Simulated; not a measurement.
# CuO (Tenorite) (C2/c): further runs

Runs on CuO (Tenorite). Level: LDA. Tasks: band structure, single point, equation of state.

All numbers are computed with an electronic-structure code; they aren't measurements. Logs are shortened: lines on timing, memory, paths and dates and some standing lists are left out, and cuts for length are marked.

## 1. The crystal as given

The structure is monoclinic, space group C2/c (No. 15). Conventional cell: a = 4.684 Å, b = 3.423 Å, c = 5.129 Å, α = 90.00°, β = 99.54°, γ = 90.00°. Cu (site symmetry -1) has 4 O at 1.95 to 1.96 Å as nearest neighbours. Around O (site symmetry 2) lie 4 Cu at 1.95 to 1.96 Å.

## 2. Band structure, LDA

Contents of input.yaml:

```yaml
crystal:
  lattice:
    - [2.34185, -1.7113, 0.0]
    - [2.34185, 1.7113, 0.0]
    - [-0.8500274268, 0.0, 5.0578693947]
  atoms:
    - { symbol: Cu, position: [0.5, 0.0, 0.5] }
    - { symbol: Cu, position: [0.0, 0.5, 0.0] }
    - { symbol: O, position: [0.4184, 0.5816, 0.75] }
    - { symbol: O, position: [0.5816, 0.4184, 0.25] }
hamiltonian:
  xc: lda
  pseudopotentials: { kind: paw }
kpoints:
  mp_grid: { grid: [10, 10, 5] }
  band_path:
    path:
      - [[0.0, 0.0, 0.0], [-0.5, -0.5, 0.0], [-0.5247847702, -0.5247847702, 0.3275098836], [-0.5, -0.5, 0.5], [-0.6335075857, -0.3664924143, 0.5]]
      - [[-0.3664924143, 0.3664924143, 0.5], [0.0, 0.0, 0.5], [-0.4752152298, -0.4752152298, 0.6724901164]]
      - [[-0.5, -0.5, 0.0], [-0.612731633, -0.387268367, 0.0]]
      - [[-0.387268367, 0.387268367, 0.0], [0.0, 0.0, 0.0], [-0.5, 0.0, 0.0]]
      - [[-0.5, 0.0, 0.5], [0.0, 0.0, 0.0]]
    npoints: 14
scf:
  occupations: { method: fermi_dirac, width: 0.05 }
  n_extra_bands: 10
output:
  forces: true
  stress: true
  eigenvalues: true
  fatbands: true
```

Potentials or basis: built-in PAW.

Command:

```bash
$ dft run input.yaml --threads 2 --pin off --max-ram 5632MiB --backend cpu --events-out ev --progress --plain --runs-dir out
```

Output:

```text
Warning: RAYON_NUM_THREADS=2 ignored (pool sized by the plan → 2); use --threads N
scf.n_extra_bands = 10 over 25 filled bands (N_el = 50.0): the run solves 35 bands
Engine: dft, aarch64-unknown-linux-gnu
Pseudopotentials: kind: paw
Pseudopotential: Cu, paw, valence charge 19, recommended cutoff 420 eV (normal), Cu.paw
Pseudopotential: O, paw, valence charge 6, recommended cutoff 420 eV (normal), O.paw
Functional definition: SPW92
  exchange = slater_x
  correlation = pw_c
Crystal: 4 atoms, lattice volume = 40.540 Å³
Basis set: ecut = 420 eV, 787 PW (Γ)
Bands: 35, of which v1, the nominal top of the filled ones, is band 25 counted from 1 (24 counted from 0)
Symmetry: 4 space group operations
Space group: C2/c (ITA 15), of the structure as read, at distance tolerance 3.4e-5 Å
k-points: 141 of 500
Non-local potential: Cu, projectors of the file, l = 0: 3, l = 1: 2, l = 2: 3, l = 3: 1
Non-local potential: O, projectors of the file, l = 0: 2, l = 1: 2, l = 2: 1
PAW form: soft (Blöchl's): semilocal exchange-correlation on the pseudo side does not see the compensation charge
PAW frozen core: Cu, regenerated for the run's functional, and the local potential with it (the file was generated under x = pbe(κ = 0.804, μ = 0.2195149727645171), c = pbe(β = 0.06672455060314922))
PAW frozen core: O, regenerated for the run's functional, and the local potential with it (the file was generated under x = pbe(κ = 0.804, μ = 0.2195149727645171), c = pbe(β = 0.06672455060314922))
PAW one-centre angular grid: Cu, 590 points (default); XC on 64 Gauss nodes
PAW one-centre angular grid: O, 110 points (default); XC on 64 Gauss nodes
Initial density: superposition of atomic densities (neutral atoms: chi_scale 0, normalization atom), corrected by the library's trained network
Initial wavefunctions: pseudopotential atomic-orbital guess
Functional: x = slater, c = lda
SCF iter   1: F=—  HF=-14219.187389 eV  |F-HF|=—  |Δ(HF+E_count)|=         —  Δρ=2.34e-2  dr2=1.43e-1  ethr=1.77e-3  ⟨swp⟩=5.5  Hψ=18536  notcnv=0  defer=103
preconditioner: auto → Kerker (q_TF=auto, 2.825 Å⁻¹)  [metal: Δε(μ)=0.011 eV  Ē_g=15.499 eV  σ=0.050 eV  W_gap=0.05  n_scr=20 (ndim 8)  ℏωp=34.0 eV  f_vac=0.000  D(μ)=2.30/eV (n_scr^D=26)]
SCF iter   2: F=—  HF=-14219.149796 eV  |F-HF|=—  |Δ(HF+E_count)|=   3.76e-2  Δρ=9.77e-3  dr2=3.66e-2  ethr=2.86e-4  ⟨swp⟩=2.3  Hψ=8432  notcnv=0  defer=455
SCF iter   3: F=—  HF=-14219.141943 eV  |F-HF|=—  |Δ(HF+E_count)|=   7.85e-3  Δρ=3.95e-3  dr2=5.62e-3  ethr=7.31e-5  ⟨swp⟩=2.2  Hψ=5788  notcnv=0  defer=455
SCF iter   4: F=—  HF=-14219.140397 eV  |F-HF|=—  |Δ(HF+E_count)|=   1.55e-3  Δρ=1.08e-3  dr2=3.55e-4  ethr=1.12e-5  ⟨swp⟩=2.6  Hψ=6890  notcnv=0  defer=455
SCF iter   5: F=—  HF=-14219.140311 eV  |F-HF|=—  |Δ(HF+E_count)|=   8.61e-5  Δρ=2.51e-4  dr2=2.99e-5  ethr=7.10e-7  ⟨swp⟩=1.7  Hψ=6096  notcnv=0  defer=455
SCF iter   6: F=—  HF=-14219.140299 eV  |F-HF|=—  |Δ(HF+E_count)|=   1.14e-5  Δρ=5.98e-5  dr2=1.13e-6  ethr=5.97e-8  ⟨swp⟩=2.4  Hψ=6637  notcnv=0  defer=455
SCF iter   7: F=—  HF=-14219.140299 eV  |F-HF|=—  |Δ(HF+E_count)|=   6.35e-8  Δρ=2.98e-5  dr2=3.66e-7  ethr=2.26e-9  ⟨swp⟩=2.2  Hψ=6929  notcnv=0  defer=455
SCF iter   8: F=-14219.140299 eV  HF=-14219.140299 eV  |F-HF|=3.27e-8  |Δ(HF+E_count)|=   8.75e-8  Δρ=7.46e-6  dr2=1.92e-8  ethr=2.00e-10  ⟨swp⟩=7.1  Hψ=23184  notcnv=0
SCF 1 converged in 8 iterations: F = -14219.140299 eV  dr2 = 1.92e-8
NSCF: frozen V_eff on 145 k-points
SCF converged after 8 iterations
Free energy (F): -14219.140299 eV
Harris-Foulkes:  -14219.140299 eV  (|F-HF|=3.27e-8)
Internal energy: -14219.120965 eV  (E = F + TS)
E sigma→0 (E₀):  -14219.130632 eV
Entropy (-TS):   -0.019334 eV (-4.833 meV/atom)
Fermi energy:    11.779339 eV
--- Per-component energies (eV) ---
  E_band       = -868.090519
  E_kinetic    = 940.798479
  E_local      = -9664.371759  (includes V_loc(G=0)·N_el)
  E_nonlocal   = 889.998121
  E_hartree    = 4175.104685
  E_xc         = -320.100632
  E_vxc        = -413.509058  (∫ρ·V_xc dr)
  E_paw        = -3477.320602  (= ΣΔE_a)
  E_vpaw       = -971.232685  (= ΣTr[D̂ρ^β])
  E_aug_tail   = 0.005512  (compensation charges beyond the density's cutoff)
  E_ewald      = -6764.327933
  E_core_change = 1.093163  (= ΣΔE_core)
  E_smearing   = -0.019334  (= −TS)
  E_closure    = -0.000000  (closes the sum)
  Σ components = -14219.140299   (vs F -14219.140299, Δ=0.00e0)
--- Forces (eV/Å), atoms counted from 1 ---
  atom   1  Cu     0.00000000     0.00000000     0.00000000
  atom   2  Cu     0.00000000     0.00000000     0.00000000
  atom   3  O      0.00000000    -0.47300636    -0.00000000
  atom   4  O      0.00000000     0.47300636     0.00000000
  max |Σ_I F_I| component: 6.31e-30 eV/Å
--- Stress (GPa, compression-positive) ---
      -10.630923      -0.000000       0.265408
       -0.000000      -5.629177      -0.000000
        0.265391      -0.000000     -12.530582
  P = ⅓ Tr σ = -9.5969 GPa (-95.969 kbar)
--- Band table (eV; the first three rows and the last of 141) ---
  k-point 0: bands = ["-99.9513", "-99.9507", "-57.9290", "-57.9288", "-57.8934", "-57.8844", "-57.4824", "-57.4818", "-7.9075", "-6.5025", "3.5225", "6.1557", "6.5656", "8.4424", "8.6684", "8.6743", "8.6886", "8.8059", "9.0967", "9.1682", "9.3970", "9.5733", "9.6309", "10.1436", "12.0010", "12.7252", "13.4794", "17.7027", "19.8113", "24.9199", "27.3268", "27.9696", "28.3807", "28.5313", "29.5811"]
  k-point 1: bands = ["-99.9513", "-99.9507", "-57.9290", "-57.9288", "-57.8926", "-57.8853", "-57.4823", "-57.4819", "-7.7953", "-6.6660", "3.9123", "6.2370", "6.5944", "7.8499", "8.1175", "8.1854", "8.8221", "9.0074", "9.2715", "9.2962", "9.5048", "9.7002", "9.8769", "10.0363", "11.9635", "12.5670", "14.0086", "17.1680", "20.6305", "24.9688", "26.7518", "26.8523", "28.4150", "28.8373", "30.0404"]
  k-point 2: bands = ["-99.9511", "-99.9509", "-57.9289", "-57.9288", "-57.8903", "-57.8875", "-57.4822", "-57.4820", "-7.4843", "-7.0572", "4.9597", "6.3680", "6.4431", "6.6360", "7.7425", "7.8054", "8.9777", "9.0714", "9.3505", "9.4304", "9.4749", "9.7006", "10.1620", "10.2739", "11.9212", "12.1912", "15.1011", "16.2071", "22.3204", "24.2547", "25.7271", "26.1585", "28.6406", "28.9358", "29.9526"]
  k-point 140: bands = ["-99.9496", "-99.9495", "-57.9428", "-57.9415", "-57.8894", "-57.8874", "-57.4911", "-57.4902", "-6.4305", "-6.3177", "4.8661", "5.3824", "6.0934", "6.1638", "6.5514", "6.9504", "8.9329", "9.2298", "9.5392", "9.5617", "10.0614", "10.0663", "10.4554", "10.5518", "11.0782", "11.7294", "16.3005", "17.4648", "20.2654", "20.9640", "24.3782", "24.4783", "27.2719", "27.4414", "27.7192"]
```

It took 9.4 s on 2 threads of Arm Neoverse V1, shared host; peak memory 0.41 GiB.

Results:

- Free energy: -14219.1403 eV
- Pressure: -9.6 GPa
- Largest force: 0.473 eV/Å
- Band gap on the k mesh: none (metal or under the smearing width)

Forces on the atoms (eV/Å):
```
Cu   0.000  0.000  0.000
Cu   0.000  0.000  0.000
O    0.000 -0.473  0.000
O    0.000  0.473  0.000
```

Levels at the corners of the path, in eV from the Fermi level:
| point | band 21 | band 22 | band 23 | band 24 | band 25 | band 26 | band 27 | band 28 | band 29 | band 30 |
| --- | --- | --- | --- | --- | --- | --- | --- | --- | --- | --- |
| Γ | -2.38 | -2.21 | -2.15 | -1.64 | 0.22 | 0.95 | 1.70 | 5.92 | 8.03 | 13.14 |
| Y | -2.12 | -2.12 | -1.68 | -1.20 | -0.64 | 1.07 | 3.21 | 6.91 | 8.35 | 9.85 |
| F | -1.89 | -1.83 | -1.33 | -1.31 | -0.66 | 0.18 | 4.12 | 6.01 | 8.53 | 9.35 |
| L | -1.64 | -1.64 | -1.29 | -1.29 | -0.43 | -0.43 | 5.08 | 5.08 | 8.84 | 8.84 |
| I | -1.79 | -1.79 | -1.48 | -1.48 | -0.29 | -0.29 | 5.72 | 5.72 | 8.93 | 8.93 |
| I1 | -1.79 | -1.79 | -1.48 | -1.48 | -0.29 | -0.29 | 5.72 | 5.72 | 8.93 | 8.93 |
| Z | -2.21 | -2.21 | -1.49 | -1.49 | 0.24 | 0.24 | 3.89 | 3.89 | 11.52 | 11.52 |
| F1 | -1.89 | -1.83 | -1.33 | -1.31 | -0.66 | 0.18 | 4.12 | 6.01 | 8.53 | 9.35 |
| Y | -2.12 | -2.12 | -1.68 | -1.20 | -0.64 | 1.07 | 3.21 | 6.91 | 8.35 | 9.85 |
| X1 | -2.06 | -1.99 | -1.39 | -1.33 | -1.29 | 0.89 | 4.75 | 7.04 | 7.50 | 9.71 |
| X | -2.06 | -1.99 | -1.39 | -1.33 | -1.29 | 0.89 | 4.75 | 7.04 | 7.50 | 9.71 |
| Γ | -2.38 | -2.21 | -2.15 | -1.64 | 0.22 | 0.95 | 1.70 | 5.92 | 8.03 | 13.14 |
| N | -2.02 | -1.58 | -1.49 | -1.40 | -0.01 | 0.25 | 4.71 | 6.19 | 6.84 | 10.94 |
| M | -2.18 | -2.13 | -1.72 | -1.59 | -0.08 | 0.75 | 4.99 | 6.41 | 7.91 | 8.43 |
| Γ | -2.38 | -2.21 | -2.15 | -1.64 | 0.22 | 0.95 | 1.70 | 5.92 | 8.03 | 13.14 |

Caveat: the pressure holds a Pulay correction of +0.9 GPa for the finite cutoff; the run has no spin polarisation; semilocal functionals often make such compounds metallic where correlation or magnetic order opens a gap, which also shifts bond lengths; the PAW data sets come from PBE, with cores solved anew for the run's functional, which leaves a small shift of forces and pressure. With open d or f shells a metallic result of LDA can be an artefact of self-interaction; +U or a hybrid may open a gap.

## 3. Single point, LDA, 9.53 Å³/atom (volume scaled by 0.94)

Contents of input.yaml:

```yaml
crystal:
  lattice:
    - [2.2940437287, -1.6763657078, 0.0]
    - [2.2940437287, 1.6763657078, 0.0]
    - [-0.8326750593, 0.0, 4.9546185987]
  atoms:
    - { symbol: Cu, position: [0.5, 0.0, 0.5] }
    - { symbol: Cu, position: [0.0, 0.5, 0.0] }
    - { symbol: O, position: [0.4184, 0.5816, 0.75] }
    - { symbol: O, position: [0.5816, 0.4184, 0.25] }
hamiltonian:
  xc: lda
  pseudopotentials: { kind: paw }
kpoints:
  mp_grid: { grid: [10, 10, 5] }
scf:
  occupations: { method: fermi_dirac, width: 0.05 }
output:
  forces: true
  stress: true
  eigenvalues: true
  write_density: true
  write_potential: true
  elf: true
  volumetric_format: npy
```

Potentials or basis: built-in PAW.

Command:

```bash
$ dft run input.yaml --threads 2 --pin off --max-ram 5632MiB --backend cpu --events-out ev --progress --plain --runs-dir out
```

Output:

```text
Warning: RAYON_NUM_THREADS=2 ignored (pool sized by the plan → 2); use --threads N
[... 7 set-up lines as earlier in the session ...]
Crystal: 4 atoms, lattice volume = 38.108 Å³
Basis set: ecut = 420 eV, 759 PW (Γ)
Bands: 30, of which v1, the nominal top of the filled ones, is band 25 counted from 1 (24 counted from 0)
[... 2 set-up lines as earlier in the session ...]
k-points: 141 of 500
[... 10 set-up lines as earlier in the session ...]
SCF iter   1: F=—  HF=-14219.247034 eV  |F-HF|=—  |Δ(HF+E_count)|=         —  Δρ=2.34e-2  dr2=1.29e-1  ethr=1.77e-3  ⟨swp⟩=5.8  Hψ=14655  notcnv=0
preconditioner: auto → Kerker (q_TF=auto, 2.855 Å⁻¹)  [metal: Δε(μ)=0.021 eV  Ē_g=11.547 eV  σ=0.050 eV  W_gap=0.10  n_scr=18 (ndim 8)  ℏωp=35.1 eV  f_vac=0.000  D(μ)=2.18/eV (n_scr^D=20)]
SCF iter   2: F=—  HF=-14219.210215 eV  |F-HF|=—  |Δ(HF+E_count)|=   3.68e-2  Δρ=8.85e-3  dr2=2.68e-2  ethr=2.57e-4  ⟨swp⟩=2.1  Hψ=7622  notcnv=0
SCF iter   3: F=—  HF=-14219.203947 eV  |F-HF|=—  |Δ(HF+E_count)|=   6.27e-3  Δρ=3.73e-3  dr2=4.19e-3  ethr=5.37e-5  ⟨swp⟩=2.7  Hψ=6916  notcnv=0
SCF iter   4: F=—  HF=-14219.202752 eV  |F-HF|=—  |Δ(HF+E_count)|=   1.20e-3  Δρ=1.05e-3  dr2=2.87e-4  ethr=8.38e-6  ⟨swp⟩=2.6  Hψ=6401  notcnv=0
SCF iter   5: F=—  HF=-14219.202691 eV  |F-HF|=—  |Δ(HF+E_count)|=   6.11e-5  Δρ=2.42e-4  dr2=2.15e-5  ethr=5.74e-7  ⟨swp⟩=2.3  Hψ=6656  notcnv=0
SCF iter   6: F=—  HF=-14219.202687 eV  |F-HF|=—  |Δ(HF+E_count)|=   3.92e-6  Δρ=4.54e-5  dr2=6.28e-7  ethr=4.30e-8  ⟨swp⟩=2.4  Hψ=6462  notcnv=0
SCF iter   7: F=—  HF=-14219.202687 eV  |F-HF|=—  |Δ(HF+E_count)|=   1.08e-7  Δρ=2.55e-5  dr2=2.39e-7  ethr=2.00e-10  ⟨swp⟩=9.0  Hψ=31750  notcnv=0
SCF iter   8: F=-14219.202687 eV  HF=-14219.202687 eV  |F-HF|=1.72e-8  |Δ(HF+E_count)|=   6.41e-8  Δρ=6.15e-6  dr2=1.29e-8  ethr=2.00e-10  ⟨swp⟩=7.0  Hψ=25386  notcnv=0
SCF 1 converged in 8 iterations: F = -14219.202687 eV  dr2 = 1.29e-8
SCF converged after 8 iterations
Free energy (F): -14219.202687 eV
Harris-Foulkes:  -14219.202687 eV  (|F-HF|=1.72e-8)
Internal energy: -14219.184245 eV  (E = F + TS)
E sigma→0 (E₀):  -14219.193466 eV
Entropy (-TS):   -0.018442 eV (-4.611 meV/atom)
Fermi energy:    13.073549 eV
--- Per-component energies (eV) ---
  E_band       = -818.069417
  E_kinetic    = 944.939731
  E_local      = -9435.127396  (includes V_loc(G=0)·N_el)
  E_nonlocal   = 890.000316
  E_hartree    = 4083.818095
  E_xc         = -321.856532
  E_vxc        = -415.819880  (∫ρ·V_xc dr)
  E_paw        = -3476.765116  (= ΣΔE_a)
  E_vpaw       = -969.711368  (= ΣTr[D̂ρ^β])
  E_aug_tail   = 0.005302  (compensation charges beyond the density's cutoff)
  E_ewald      = -6905.291809
  E_core_change = 1.093163  (= ΣΔE_core)
  E_smearing   = -0.018442  (= −TS)
  E_closure    = -0.000000  (closes the sum)
  Σ components = -14219.202687   (vs F -14219.202687, Δ=0.00e0)
--- Forces (eV/Å), atoms counted from 1 ---
  atom   1  Cu    -0.00000000    -0.00000000     0.00000000
  atom   2  Cu     0.00000000     0.00000000     0.00000000
  atom   3  O      0.00000000    -0.27303005     0.00000000
  atom   4  O      0.00000000     0.27303005     0.00000000
  max |Σ_I F_I| component: 6.31e-30 eV/Å
--- Stress (GPa, compression-positive) ---
        1.553592       0.000000      -1.319823
        0.000000       3.447080       0.000000
       -1.319839       0.000000       1.189734
  P = ⅓ Tr σ = 2.0635 GPa (20.635 kbar)
--- Band table (eV; the first three rows and the last of 141) ---
  k-point 0: bands = ["-98.8808", "-98.8798", "-56.8632", "-56.8630", "-56.8254", "-56.8131", "-56.4130", "-56.4123", "-7.2398", "-5.6476", "4.1616", "6.9580", "7.3867", "9.4010", "9.6476", "9.6618", "9.6652", "9.8094", "10.1189", "10.2053", "10.4584", "10.6586", "10.7227", "11.2928", "13.2974", "14.0771", "15.0119", "19.0588", "21.4780", "26.4713"]
  k-point 1: bands = ["-98.8807", "-98.8799", "-56.8631", "-56.8629", "-56.8243", "-56.8143", "-56.4130", "-56.4124", "-7.1149", "-5.8370", "4.5874", "7.0470", "7.4215", "8.7832", "9.0601", "9.1181", "9.8254", "10.0175", "10.3167", "10.3589", "10.5750", "10.7931", "10.9876", "11.1727", "13.2464", "13.9041", "15.5389", "18.6080", "22.2320", "26.5131"]
  k-point 2: bands = ["-98.8804", "-98.8801", "-56.8630", "-56.8629", "-56.8212", "-56.8174", "-56.4128", "-56.4126", "-6.7670", "-6.2848", "5.7187", "7.2179", "7.2718", "7.4796", "8.6417", "8.7050", "9.9894", "10.0907", "10.4076", "10.5090", "10.5505", "10.8077", "11.2886", "11.4143", "13.1950", "13.4915", "16.6296", "17.7147", "23.8892", "25.8057"]
  k-point 140: bands = ["-98.8783", "-98.8782", "-56.8817", "-56.8799", "-56.8196", "-56.8171", "-56.4246", "-56.4234", "-5.5680", "-5.4535", "5.5820", "6.1383", "6.8589", "6.9601", "7.3855", "7.7972", "9.9274", "10.2616", "10.6330", "10.6590", "11.1790", "11.1950", "11.6257", "11.7448", "12.3469", "13.0381", "17.4959", "18.7394", "21.8755", "22.6716"]
```

rho_z.tsv:

```text
# z_ang	rho[e/angstrom^3]
# format = dft-planar-average/11
# lattice	2.294043729	-1.676365708	0.000000000
# lattice	2.294043729	1.676365708	0.000000000
# lattice	-0.832675059	0.000000000	4.954618599
# sites	4
# site	29	0.730684335	-0.838182854	2.477309299
# site	29	1.147021864	0.838182854	0.000000000
# site	8	1.669537434	0.273582884	3.715963949
# site	8	2.085874964	-0.273582884	1.238654650
0.000000	3.484162e0
0.139558	2.987813e0
0.279117	1.959406e0
0.418675	1.114625e0
0.558233	6.826365e-1
0.697792	5.593739e-1
0.837350	6.209191e-1
0.976909	7.675728e-1
1.116467	8.993041e-1
1.256025	9.499235e-1
1.395584	8.993041e-1
1.535142	7.675728e-1
1.674700	6.209191e-1
1.814259	5.593739e-1
1.953817	6.826365e-1
2.093376	1.114625e0
2.232934	1.959406e0
2.372492	2.987813e0
2.512051	3.484162e0
2.651609	2.987813e0
2.791167	1.959406e0
2.930726	1.114625e0
3.070284	6.826365e-1
3.209842	5.593739e-1
3.349401	6.209191e-1
3.488959	7.675728e-1
3.628518	8.993041e-1
3.768076	9.499235e-1
3.907634	8.993041e-1
4.047193	7.675728e-1
4.186751	6.209191e-1
4.326309	5.593739e-1
4.465868	6.826365e-1
4.605426	1.114625e0
4.744984	1.959406e0
4.884543	2.987813e0
```

v_z.tsv:

```text
# z_ang	v_es[eV]	v_tot[eV]
# format = dft-planar-average/11
# xc	lda
# density_cutoff_ev	1680
# datasets	Cu=:simpson_from_first_knot:soft:shift=-2679975	O=:simpson_from_first_knot:soft:shift=-566719
# lattice	2.294043729	-1.676365708	0.000000000
# lattice	2.294043729	1.676365708	0.000000000
# lattice	-0.832675059	0.000000000	4.954618599
# sites	4
# site	29	0.730684335	-0.838182854	2.477309299
# site	29	1.147021864	0.838182854	0.000000000
# site	8	1.669537434	0.273582884	3.715963949
# site	8	2.085874964	-0.273582884	1.238654650
0.000000	1.003446e0	-1.155745e1
0.139558	1.433481e0	-1.103081e1
0.279117	2.691534e0	-9.539806e0
0.418675	4.788711e0	-7.207348e0
0.558233	7.117646e0	-4.759784e0
0.697792	8.412393e0	-3.504689e0
0.837350	8.729253e0	-3.346422e0
0.976909	8.316826e0	-3.957922e0
1.116467	7.585440e0	-4.852584e0
1.256025	7.267431e0	-5.234029e0
1.395584	7.585440e0	-4.852584e0
1.535142	8.316826e0	-3.957922e0
1.674700	8.729253e0	-3.346422e0
1.814259	8.412393e0	-3.504689e0
1.953817	7.117646e0	-4.759784e0
2.093376	4.788711e0	-7.207348e0
2.232934	2.691534e0	-9.539806e0
2.372492	1.433481e0	-1.103081e1
2.512051	1.003446e0	-1.155745e1
2.651609	1.433481e0	-1.103081e1
2.791167	2.691534e0	-9.539806e0
2.930726	4.788711e0	-7.207348e0
3.070284	7.117646e0	-4.759784e0
3.209842	8.412393e0	-3.504689e0
3.349401	8.729253e0	-3.346422e0
3.488959	8.316826e0	-3.957922e0
3.628518	7.585440e0	-4.852584e0
3.768076	7.267431e0	-5.234029e0
3.907634	7.585440e0	-4.852584e0
4.047193	8.316826e0	-3.957922e0
4.186751	8.729253e0	-3.346422e0
4.326309	8.412393e0	-3.504689e0
4.465868	7.117646e0	-4.759784e0
4.605426	4.788711e0	-7.207348e0
4.744984	2.691534e0	-9.539806e0
4.884543	1.433481e0	-1.103081e1
```

Run time: 6.5 s. Hardware: 2 threads of Arm Neoverse V1, shared host; peak memory 0.4 GiB.

Results:

| Item | Value |
| --- | --- |
| Free energy | -14219.2027 eV |
| Pressure | 2.1 GPa |
| Largest force | 0.273 eV/Å |
| Band gap on the k mesh | none (metal or under the smearing width) |

Caveat: the pressure holds a Pulay correction of +1.0 GPa for the finite cutoff; the run has no spin polarisation; semilocal functionals often make such compounds metallic where correlation or magnetic order opens a gap, which also shifts bond lengths; the PAW data sets come from PBE, with cores solved anew for the run's functional, which leaves a small shift of forces and pressure.

(Part 1 of 2 ends here.)
